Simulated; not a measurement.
Something may be wrong with this calculation of YTe.

input.yaml

```yaml
crystal:
  lattice:
    - [0.0, 3.04, 3.04]
    - [3.04, 0.0, 3.04]
    - [3.04, 3.04, 0.0]
  atoms:
    - { symbol: Te, position: [0.0, 0.0, 0.0] }
    - { symbol: "Y", position: [0.5, 0.5, 0.5] }
hamiltonian:
  xc: pbe
  pseudopotentials: { kind: paw }
kpoints:
  mp_grid: { grid: [4, 4, 4] }
scf:
  occupations: { method: fixed }
  max_iter: 60
output:
  forces: true
  stress: true
  eigenvalues: true
```

Potentials or basis: built-in PAW.

Launch:

```bash
$ dft run input.yaml --threads 2 --pin off --max-ram 5632MiB --backend cpu --events-out ev --progress --plain --runs-dir out
```

Output:

```text
Error: inconsistent input (scf.occupations.method, magnetization): a σ = 0 step fill (method: fixed, or a smearing width below the step floor) cannot realise an odd electron count (27) without a locked total moment — the per-k integer fill puts the same N_el/2 bands in each spin channel; set magnetization.spin_polarized: true with magnetization.spin_locking.lock_magnetization: hard and an odd magnetization.initial_magnetization (the unpaired electron then fills one channel), or use a smearing method with a finite width, such as fermi_dirac
```

Question: Diagnose the run.

Answer: The input was rejected before any iteration. The input holds a flaw that was put in on purpose: fixed occupations whatever the gap (scf.occupations = method fixed).

Run time: the run behind this (2 atoms in its input) lasted 0.06 s of wall time on 2 threads of Arm Neoverse V1, with a peak memory of 0.08 GiB. The host was shared with other jobs. The program was a development build.
